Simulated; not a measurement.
InSb: pressure and energy less free atoms against volume scale

Periodic Kohn-Sham DFT of a crystal at fixed atoms, scaled to volume_scale times the given cell; pressure positive in compression, energy less spherical unpolarised free atoms, largest_vzz the field gradient of largest size among the nuclei. The results are calculated, by an electronic-structure code.

The cell before it is scaled or strained (space group Pmmn, No. 59):
```
CELL_PARAMETERS angstrom
5.35700 0.00000 0.00000
0.00000 5.71200 0.00000
0.00000 0.00000 3.06300
ATOMIC_POSITIONS crystal
In 0.00000 0.00000 0.00000
In 0.50000 0.50000 0.00000
Sb 0.50000 0.00000 0.83500
Sb 0.00000 0.50000 0.16500
```

Settings of every row: method all-electron LAPW; functional PBE; relativity scalar; k mesh 6x6x11; filling fermi-dirac; smearing width 0.08 eV; basis error target 1 meV/atom; nucleus gaussian.

Atom start moment: 0 on all atoms.

Limits: all rows lie far from zero pressure; no spin-orbit coupling on heavy atoms.

```
row  volume scale  V (Å³/atom)  pressure (GPa)  energy less free atoms (eV/atom)
  1          0.94       22.025          26.372                           -2.8294
  2          0.96       22.494          23.246                           -2.9019
  3          0.98       22.963          20.422                           -2.9657
  4          0.99       23.197          19.113                           -2.9946
  5             1       23.431          17.867                           -3.0216
  6          1.01       23.666               ?                                 ?
  7          1.02         23.9          15.553                           -3.0704
  8          1.04       24.369          13.457                           -3.1128
  9          1.06       24.837          11.555                           -3.1493
```

Question: what pressure and energy less free atoms should row 6 give?

Worked fit of pressure. Take u = (V_r/V)^(2/3) − 1 with V_r = 23.314 Å³ an atom, which is twice the finite (Eulerian) strain; such expansions in the strain, on which the Birch-Murnaghan equation of state is built, carry the rest volume and the bulk modulus. The shown rows have u = 0.03865, 0.02416, 0.01016, 0.00336, -0.00333, -0.01641, -0.02907, -0.04131. Least squares give pressure = 18.4832 + 185.919 × u + 456.37 × u² + 369 × u³ GPa; a parabola predicts inner rows, each left out in turn, worse (root mean square 0.006 against 0.0024 GPa). The rows lie off it by 0.000, -0.001, 0.002, 0.000, -0.002, -0.001, 0.002, -0.001. The withheld row has u = -0.00994, so the fit gives 18.4832 + 185.919 × (-0.00994) + 456.37 × (-0.00994)² + 369 × (-0.00994)³ = 16.680 GPa.

The calculation gave 16.682 GPa. The fit lies 0.002 GPa (0.013 % of the column's range) below it; its largest miss of a shown row is 0.002 GPa.

Worked fit of energy less free atoms. Take u = (V_r/V)^(2/3) − 1 with V_r = 23.314 Å³ an atom, which is twice the finite (Eulerian) strain; such expansions in the strain, on which the Birch-Murnaghan equation of state is built, carry the rest volume and the bulk modulus. The shown rows have u = 0.03865, 0.02416, 0.01016, 0.00336, -0.00333, -0.01641, -0.02907, -0.04131. Least squares give energy less free atoms = −3.0083 + 4.0336 × u + 15.218 × u² + 4.7 × u³ eV/atom; a parabola predicts inner rows, each left out in turn, worse (root mean square 8e-05 against 3.9e-05 eV/atom). All shown rows lie on it to the printed digit. The withheld row has u = -0.00994, so the fit gives −3.0083 + 4.0336 × (-0.00994) + 15.218 × (-0.00994)² + 4.7 × (-0.00994)³ = -3.0469 eV/atom.

The calculation gave -3.0468 eV/atom. The fit lies 0.0001 eV/atom (0.031 % of the column's range) below it, one unit of the last digit.

Cost: 9 timed runs behind this (inputs of 4 atoms) took 88 s to 2.6 min of wall time each (median 1.8 min), on one thread of Arm Neoverse V1 or Intel Xeon Platinum 8488C (Sapphire Rapids). Launch command: `dft run input.yaml --threads 1 --pin off --max-ram 4096MiB --backend cpu --events-out ev --progress --plain --runs-dir out`. The hosts were shared with other jobs. The program was a development build.
